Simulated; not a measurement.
A plane-wave DFT run (scalar-relativistic PAW potentials unless the input names others): input and command.

```yaml
crystal:
  lattice:
    - [2.863070691, 1.6529946342, 2.356300394]
    - [-2.863070691, 1.6529946342, 2.356300394]
    - [0.0, -3.3059892684, 2.356300394]
  atoms:
    - { symbol: Ba, position: [-0.0693144481, -0.0693144481, -0.0693144481] }
    - { symbol: Ti, position: [0.5191875227, 0.5191875227, 0.5191875227] }
    - { symbol: O, position: [0.4883938465, 0.4883938465, 0.9777702638] }
    - { symbol: O, position: [0.4883938465, 0.9777702638, 0.4883938465] }
    - { symbol: O, position: [0.9777702638, 0.4883938465, 0.4883938465] }
basis:
  ecutwfc: 420
kpoints:
  mp_grid: { grid: [6, 6, 6] }
hamiltonian:
  xc: pbe
scf:
  occupations: { method: fixed }
  max_iter: 75
output:
  forces: true
  eigenvalues: true
  stress: true
```

```bash
dft run input.yaml --threads 1 --pin off --max-ram 2560MiB --backend cpu --events-out ev --progress --plain --runs-dir out
```

Abridged log:
```
Basis set: ecut = 420 eV, 1333 PW (Γ), exchange–correlation on 60×60×60 points (8 copies of the dense FFT grid, shifted against one another)
Bands: 25, of which v1, the nominal top of the filled ones, is band 20 counted from 1 (19 counted from 0)
Symmetry: 6 space group operations
k-points: 32 of 216 (time reversal used)
SCF iter   1: F=—  HF=-10158.826805 eV  |F-HF|=—  |Δ(HF+E_count)|=         —  Δρ=1.82e-3  dr2=1.03e-3  ethr=1.77e-3  ⟨swp⟩=5.0  Hψ=3417  notcnv=0  defer=72
SCF iter   2: F=—  HF=-10158.827356 eV  |F-HF|=—  |Δ(HF+E_count)|=   5.52e-4  Δρ=9.86e-4  dr2=2.27e-4  ethr=2.56e-6  ⟨swp⟩=2.0  Hψ=1764  notcnv=0  defer=93
SCF iter   3: F=—  HF=-10158.827601 eV  |F-HF|=—  |Δ(HF+E_count)|=   2.45e-4  Δρ=5.14e-4  dr2=1.24e-4  ethr=5.67e-7  ⟨swp⟩=3.0  Hψ=1469  notcnv=0  defer=60
automatic band count: iteration 3 solves 24 bands in place of 25: the levels show a gap, and the empty bands left out lie too high to hold charge; the band table lists the bands solved (type scf.n_extra_bands for more)
SCF iter   4: F=—  HF=-10158.827661 eV  |F-HF|=—  |Δ(HF+E_count)|=   5.97e-5  Δρ=1.23e-4  dr2=8.47e-6  ethr=3.11e-7  ⟨swp⟩=2.4  Hψ=1156  notcnv=0  defer=7
SCF iter   5: F=—  HF=-10158.827874 eV  |F-HF|=—  |Δ(HF+E_count)|=   2.13e-4  Δρ=3.53e-5  dr2=6.48e-7  ethr=2.12e-8  ⟨swp⟩=2.1  Hψ=1381  notcnv=0
SCF iter   6: F=-10158.827874 eV  HF=-10158.827874 eV  |F-HF|=1.06e-8  |Δ(HF+E_count)|=   5.47e-7  Δρ=8.61e-6  dr2=5.47e-8  ethr=2.50e-10  ⟨swp⟩=6.1  Hψ=4336  notcnv=0
SCF 1 converged in 6 iterations: F = -10158.827874 eV  dr2 = 5.47e-8
SCF converged after 6 iterations
Free energy (F): -10158.827874 eV
Harris-Foulkes:  -10158.827874 eV  (|F-HF|=1.06e-8)
Internal energy: -10158.827874 eV  (E = F + TS)
E sigma→0 (E₀):  -10158.827874 eV
Fermi energy:    9.545715 eV
--- Forces (eV/Å), atoms counted from 1 ---
  atom   1  Ba     0.00000000     0.00000000     3.70416439
  atom   2  Ti     0.00000000     0.00000000    -2.24524385
  atom   3  O      0.00000000     0.06486572    -0.48636220
  atom   4  O      0.05617536    -0.03243286    -0.48636220
  atom   5  O     -0.05617536    -0.03243286    -0.48636220
--- Stress (GPa, compression-positive) ---
        1.577788       0.000000       0.000000
        0.000000       1.577788       0.000000
        0.000000       0.000000      14.076570
  P = ⅓ Tr σ = 5.7440 GPa (57.440 kbar)
```

One setting here is unusual or wrong in general: fixed occupations typed without regard to the gap (scf.occupations: {"method": "gaussian", "width": 0.05} → {"method": "fixed"}). For this cell it did little harm to the result: the run converged in 6 SCF iterations (reference: 6) with an energy at zero smearing within 0.01 meV/atom of the reference's, pressure 5.74 GPa, largest force 3.704 eV/Å, gap on the mesh 2.47 eV. A reference run from the same start on usual settings converged with pressure 5.74 GPa, largest force 3.704 eV/Å, gap on the mesh 2.47 eV.

The run took 4.6 s on 1 thread of Arm Neoverse V2, on a shared host, peak memory 0.32 GiB.